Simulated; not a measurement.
# GaN with Sc replacing Ga — gradients around a point defect

Defect: Sc replacing Ga, neutral cell, 48 atoms; a supercell of GaN (wurtzite type, P6_3mc) built from an entry of the Crystallography Open Database (COD), with the ions relaxed around the defect (PBE).

```cif
data_structure
_symmetry_space_group_name_H-M 'P 1'
_symmetry_Int_Tables_number 1
_cell_length_a 6.3600
_cell_length_b 9.5400
_cell_length_c 10.3320
_cell_angle_alpha 90.000
_cell_angle_beta 90.000
_cell_angle_gamma 120.000
_cell_volume 542.90
loop_
_atom_site_label
_atom_site_type_symbol
_atom_site_fract_x
_atom_site_fract_y
_atom_site_fract_z
_atom_site_occupancy
Sc1 Sc 0.16729 0.22365 0.99918 1
Ga2 Ga 0.16662 0.22225 0.50296 1
Ga3 Ga 0.16624 0.55683 0.00218 1
Ga4 Ga 0.16583 0.55577 0.50179 1
Ga5 Ga 0.16869 0.88829 0.00218 1
Ga6 Ga 0.16629 0.88817 0.50183 1
Ga7 Ga 0.66537 0.22059 0.00194 1
Ga8 Ga 0.66723 0.22286 0.50191 1
Ga9 Ga 0.67108 0.55919 0.00180 1
Ga10 Ga 0.66822 0.55612 0.50189 1
Ga11 Ga 0.66171 0.88599 0.00164 1
Ga12 Ga 0.66567 0.88775 0.50199 1
Ga13 Ga 0.33365 0.11064 0.25438 1
Ga14 Ga 0.33517 0.10975 0.75016 1
Ga15 Ga 0.33429 0.44537 0.25430 1
Ga16 Ga 0.33612 0.44795 0.74998 1
Ga17 Ga 0.33303 0.77748 0.25204 1
Ga18 Ga 0.33236 0.77721 0.75211 1
Ga19 Ga 0.83208 0.11029 0.25418 1
Ga20 Ga 0.82894 0.10928 0.75025 1
Ga21 Ga 0.83313 0.44427 0.25158 1
Ga22 Ga 0.83334 0.44438 0.75224 1
Ga23 Ga 0.83360 0.77798 0.25178 1
Ga24 Ga 0.83409 0.77811 0.75215 1
N25 N 0.16672 0.22230 0.19808 1
N26 N 0.16667 0.22250 0.69309 1
N27 N 0.16664 0.55519 0.19077 1
N28 N 0.16525 0.55584 0.68965 1
N29 N 0.16717 0.88913 0.19082 1
N30 N 0.16620 0.88799 0.68968 1
N31 N 0.66630 0.22164 0.19092 1
N32 N 0.66760 0.22336 0.68939 1
N33 N 0.66674 0.55570 0.19050 1
N34 N 0.66914 0.55642 0.68991 1
N35 N 0.66619 0.88865 0.19045 1
N36 N 0.66513 0.88716 0.68999 1
N37 N 0.33351 0.11080 0.44250 1
N38 N 0.33963 0.10566 0.93700 1
N39 N 0.33405 0.44513 0.44258 1
N40 N 0.34420 0.45791 0.93682 1
N41 N 0.33305 0.77754 0.44012 1
N42 N 0.33003 0.77594 0.94030 1
N43 N 0.83243 0.11044 0.44244 1
N44 N 0.81723 0.10423 0.93713 1
N45 N 0.83325 0.44442 0.43974 1
N46 N 0.83242 0.44360 0.94107 1
N47 N 0.83356 0.77791 0.44001 1
N48 N 0.83685 0.78036 0.94060 1
```

Atom numbers follow the list; atoms alike are taken as one site, whose name carries the number of the first.

The defect sits at fractional position (0.1673, 0.2236, 0.9992).

Computed with an electronic-structure code: DFT, PBE, plane waves and PAW (field gradients read without the response of the frozen cores, which leaves them typically 4 to 6 % off), scalar-relativistic, 420 eV cutoff, Γ-centred 4×3×3 k-points, Fermi–Dirac smearing 0.01 eV.

C_Q = eQV_zz/h, which is 24.18 MHz for Q = 1 b and V_zz = 10²¹ V/m²; η = (V_xx − V_yy)/V_zz.

Moments used: Q(45Sc) = -220.0 mb; Q(14N) = 20.44 mb; Q(69Ga) = 171.0 mb.

(1) What gradients do the nuclei at and around the defect feel?

Answers

(1) The run is not spin-polarised.

| site | atoms alike | distance (Å) | to the next image (Å) | V_zz (10²¹ V/m²) | η | C_Q (MHz) |
| --- | --- | --- | --- | --- | --- | --- |
| Sc | 1 | 0.00 | 6.36 | 0.84 | 0.77 | -4.45 |
| N38 | 1 | 2.03 | 4.84 | -4.41 | 0.03 | -2.18 |
| N44 | 1 | 2.03 | 4.85 | -4.44 | 0.01 | -2.19 |
| N40 | 1 | 2.04 | 6.55 | -4.40 | 0.02 | -2.17 |
| N25 | 1 | 2.06 | 6.68 | -4.19 | 0.01 | -2.07 |
| N26 | 1 | 3.16 | 7.10 | -0.100 | 0.75 | -0.049 |
| Ga16 | 1 | 3.17 | 7.09 | -0.74 | 0.74 | -3.08 |
| Ga20 | 1 | 3.18 | 5.49 | -0.63 | 0.76 | -2.59 |
| Ga7 | 1 | 3.18 | 3.18 | 1.55 | 0.66 | 6.40 |
| Ga14 | 1 | 3.18 | 5.48 | -0.62 | 0.79 | -2.58 |
| Ga3 | 1 | 3.18 | 5.50 | 1.26 | 0.71 | 5.22 |
| Ga9 | 1 | 3.20 | 5.49 | 1.09 | 0.51 | 4.51 |
| Ga6 | 1 | 6.05 | 6.10 | 0.24 | 0.50 | 0.999 |
| N41 | 1 | 6.65 | 6.67 | -0.038 | 0.91 | -0.019 |

The nearest sites are listed, then the nearest (where missing) and the farthest of each element: 14 of 48 sites, with |V_zz| up to 1.17 on the others.

In the pure host the sites of Ga and N aren't cubic and carry a gradient already, which isn't given here, so their values aren't the defect's effect alone.

The impurity has 4 N at 2.03–2.06 Å; also 1 N at 3.16 Å.

The defect repeats with the cell of 48 atoms, so it feels its images. Ga7, Ga6 and N41 lie about as near to a second image as to the first, so V_zz and η there (zeros too) aren't those beside a lone defect. The shape of the repeated cell lowers the symmetry of the defect's site from 3m to 1, so η and the spread among like neighbours partly reflect the cell. The cell keeps the host's lattice, and with the defect in it the PBE pressure is 9 GPa.

Cost: the run behind this (48 atoms in its input) took 5.8 min on 4 threads of Intel Xeon Platinum 8259CL (Skylake/Cascade Lake), with a peak memory of 4.7 GiB. The command was `dft run input.yaml --threads 4 --pin off --max-ram 8192MiB --backend cpu --events-out ev --progress --plain --runs-dir out`. The machine was shared, and the program was a development build.
